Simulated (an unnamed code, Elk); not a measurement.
Core levels of Re

```xyz
1
Lattice="0.0000 1.9750 1.9750 1.9750 0.0000 1.9750 1.9750 1.9750 0.0000" Properties=species:S:1:pos:R:3 pbc="T T T"
Re    0.0000    0.0000    0.0000
```

Conventional cell: a = 3.950 Å, b = 3.950 Å, c = 3.950 Å, α = 90.00°, β = 90.00°, γ = 90.00°. Around Re (atom 1) lie 12 Re at 2.79 Å.

The geometry is COD entry 1534939, unchecked; take it as a test cell.

These are results of DFT, PBE, all-electron APW+lo, Dirac cores, scalar-relativistic bands in Elk 11.2.3 with local patches, not measurements.

Sampling and basis: a Γ-centred 12×12×12 k mesh, Fermi–Dirac smearing of 0.0816 eV, R·Kmax = 8 on the mean sphere radius, lmax = 10, no spin polarisation; the unnamed code's LAPW agrees with Elk's plain run of this crystal in finding no gap (where the two part, Elk's levels and gaps are left out).

Levels are Kohn–Sham eigenvalues in eV below the Fermi level. Cores are solved by the Dirac equation on point nuclei, without Breit or QED terms; the bands are scalar-relativistic. These are initial-state values: measured binding energies are usually larger (except deep s levels of the heaviest atoms), while splittings and shifts carry over better.

Re (sphere radius 2.43 bohr, 72.89 e inside): 1s 71559.6, 2s 12394.4, 2p1/2 11857.9, 2p3/2 10418.0, 3s 2865.7, 3p1/2 2626.6, 3p3/2 2313.8, 3d3/2 1913.02, 3d5/2 1845.14, 4s 594.11, 4p1/2 494.40, 4p3/2 421.45, 4d3/2 257.94, 4d5/2 244.46

What are the spin–orbit splittings of the core shells of Re?

2p 1439.9 eV, 3p 312.8 eV, 3d 67.9 eV, 4p 72.9 eV, 4d 13.5 eV.

Shifts from these values (positive: deeper below the Fermi level) under changes of the run:

| change | Re 1s (eV) | Re 4d5/2 (eV) |
| --- | --- | --- |
| functional PBEsol | ? | -0.22 |
| volume scaled by 1.03 | +0.06 | +0.05 |
| volume scaled by 0.97 | -0.06 | -0.05 |
| functional revPBE | ? | +0.05 |
| volume scaled by 0.94 | -0.13 | -0.10 |
| volume scaled by 0.98 | -0.04 | -0.03 |
| volume scaled by 1.01 | +0.02 | +0.02 |
| volume scaled by 1.04 | +0.08 | +0.06 |
| volume scaled by 0.96 | -0.08 | -0.06 |
| volume scaled by 0.99 | -0.02 | -0.01 |
| volume scaled by 1.02 | +0.04 | +0.03 |
| volume scaled by 1.06 | +0.12 | +0.09 |

Fill in "Re 1s (eV)" for the row "functional PBEsol".

-26.20.

Fill in "Re 1s (eV)" for the row "functional revPBE".

+1.81.

Wall times: unnamed code, 32 s, on one thread. The unnamed code was a development build.
